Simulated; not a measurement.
**Band structure of LiF**

```xyz
2
Lattice="0.0000 2.0140 2.0140 2.0140 0.0000 2.0140 2.0140 2.0140 0.0000" Properties=species:S:1:pos:R:3 pbc="T T T"
Li    0.0000    0.0000    0.0000
F     2.0140    2.0140    2.0140
```

Atoms are numbered in the order listed.

The cell is COD entry 1010990, as deposited and not checked against the literature; nothing was relaxed.

All numbers below come from DFT, PBE, all-electron LAPW, scalar-relativistic.

The runs use a Γ-centred 10×10×10 k mesh, Fermi–Dirac smearing of 0.03 eV, basis error target 1 meV/atom, no spin polarisation.

Points in fractions of the reciprocal vectors of this cell: Γ (0, 0, 0), X (0.5, 0, 0.5), U (0.625, 0.25, 0.625), K (0.375, 0.375, 0.75), L (0.5, 0.5, 0.5), W (0.5, 0.25, 0.75). The path joins them by straight lines in the order Γ–X–U–K–Γ–L–W–X; legs that retrace an earlier one aren't tabulated. Energies are in eV from the top of the valence band.

Question: Is there a gap, and where are the band edges?

Answer: 9.07 eV, direct at Γ.

Question: List the levels between -20 and 10 eV at the symmetry points.

Answer: 
Γ: -19.97, 0.00 (×3), 9.07
X: -19.27, -3.00, -1.00 (×2)
U: -19.32, -2.49, -1.56, -0.73
K: -19.32, -2.49, -1.56, -0.73
L: -19.54, -2.52, -0.23 (×2)
W: -19.30, -2.07 (×2), -0.80

Kohn–Sham gaps of semilocal functionals usually fall short of measured ones.

Run time: the run behind this (2 atoms in its input) needed 3.6 s of wall time on one thread (processor not recorded). Command: `dft run input.yaml --threads 1 --pin off --max-ram 2048MiB --backend cpu --events-out ev --progress --plain --runs-dir out`. The program was a development build.
